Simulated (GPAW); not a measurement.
GeSe:

```xyz
2
Lattice="0.0000 2.8085 2.8085 2.8085 0.0000 2.8085 2.8085 2.8085 0.0000" Properties=species:S:1:pos:R:3 pbc="T T T"
Se    2.8085    2.8085    2.8085
Ge    0.0000    0.0000    0.0000
```

Measurements of this composition are mostly on another form, of space group No. 62.

Base run:

| Property | Result |
| --- | --- |
| Program | GPAW 26.7.0 |
| Functional | PBEsol |
| Potentials or basis | PAW data sets generated in the run's folder for this functional |
| Cutoff | 600 eV |
| Basis | pw |
| k mesh | 8 × 8 × 8 |
| Occupations | gaussian, width 0.02 eV |
| Spin | no spin polarisation |

Its results: band gap on the k mesh 0.20 eV, direct; pressure -2.1 GPa.

Question: The run is repeated on the same cell with these changes: functional from PBEsol to RPBE; potentials or basis from PAW data sets generated in the run's folder for this functional to the program's PAW data sets (release 1.2.1) made for this functional. What comes out?

Answer: Band gap on the k mesh 0.12 eV, direct; pressure 2.9 GPa.

A k mesh can miss the band edges.

Wall-clock times with 2 atoms in the input: RPBE single point, 9.2 s; PBEsol single point, 11 s. They ran on one thread of Intel Xeon Platinum 8488C (Sapphire Rapids). The times give a sense of scale, and aren't a controlled comparison. The hosts were shared with other jobs.
